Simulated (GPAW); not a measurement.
Runs of GPAW 26.7.0 on SnSb (Stistaite). It takes space group R-3m (No. 166, trigonal). Conventional cell: a = 4.307 Å, b = 4.307 Å, c = 10.721 Å, α = 90.00°, β = 90.00°, γ = 120.00°. Around Sb (site symmetry -3m) lie 6 Sn at 3.06 Å. Sn (site symmetry -3m) has 6 Sb at 3.06 Å as nearest neighbours. 

| task | level | potentials or basis | spin | cell | k mesh | smearing | band path | band points | spin axis theta (degrees) | spin axis phi (degrees) | soc after scf | gap on the mesh (eV) | pressure (GPa) |
| --- | --- | --- | --- | --- | --- | --- | --- | --- | --- | --- | --- | --- | --- |
| single point | PBE | GPAW PAW data sets (gpaw-data 1.2.1), pw | off | as given | 8 × 8 × 8 | gaussian 0.021 eV | - | - | - | - | - | none | 1.4 |
| band structure | PBE | GPAW PAW data sets (gpaw-data 1.2.1), pw | off | as given | 8 × 8 × 8 | fermi-dirac 0.05 eV | GLB1,BZGX,QFP1Z,LP | 100 | - | - | - | - | 1.5 |
| single point | RPBE | the program's PAW data sets (release 1.2.1) made for this functional, pw | off | as given | 8 × 8 × 8 | gaussian 0.05 eV | - | - | - | - | - | none | 2.9 |
| band structure | PBE | GPAW PAW data sets (gpaw-data 1.2.1), pw | SOC, no magnetisation | as given | 6 × 6 × 6 | fermi-dirac 0.05 eV | GLB1,BZGX,QFP1Z,LP | 60 | 90 | 0 | second variation | - | 1.4 |
| relaxation of cell and atoms | PBE | GPAW PAW data sets (gpaw-data 1.2.1), pw | off | relaxed | 5 × 5 × 5 | fermi-dirac 0.05 eV | - | - | - | - | - | none | -0.1 |
| band structure | PBEsol | PAW data sets generated in the run's folder for this functional, pw | SOC, no magnetisation | as given | 6 × 6 × 6 | fermi-dirac 0.05 eV | GLB1,BZGX,QFP1Z,LP | 80 | 0 | 0 | second variation | - | (a) |
| band structure | PBEsol | PAW data sets generated in the run's folder for this functional, pw | SOC, no magnetisation | as given | 5 × 5 × 5 | fermi-dirac 0.05 eV | GLB1,BZGX,QFP1Z,LP | 100 | 90 | 0 | second variation | - | -1.5 |
| single point | PBE | GPAW PAW data sets (gpaw-data 1.2.1), pw | off | as given | 8 × 8 × 8 | gaussian 0.024 eV | - | - | - | - | - | none | 1.4 |

Alike in all rows: cutoff (eV) 600.

Fill in the values left out.

(a) -1.4.

Caveats: spin-orbit coupling was added after a scalar SCF, so levels and gaps hold it while energy, forces, pressure and moments don't (some runs); this program's spin-orbit splittings come out too wide for heavy elements (some runs); spin-orbit coupling is left out, which moves the levels of the heavy elements (some runs); the real-space grid changes only in steps as the cell moves (some runs).

A k mesh can miss the band edges, and rows without SOC leave out spin-orbit coupling on Sb, Sn.

A gap of «none» marks a metal or a gap under the smearing width.

Wall time of the runs with 2 atoms in the input: PBE single point (2 runs), 49 to 50 s each; RPBE single point, 51 s; PBE cell relaxation, 74 s; PBEsol band structure (2 runs), 73 to 88 s each; PBE band structure (2 runs), 69 s to 2 min each. They ran on one thread of Arm Neoverse V1 or Arm Neoverse V2. The times give a sense of scale, and aren't a controlled comparison. The hosts were shared, so the times are rough.
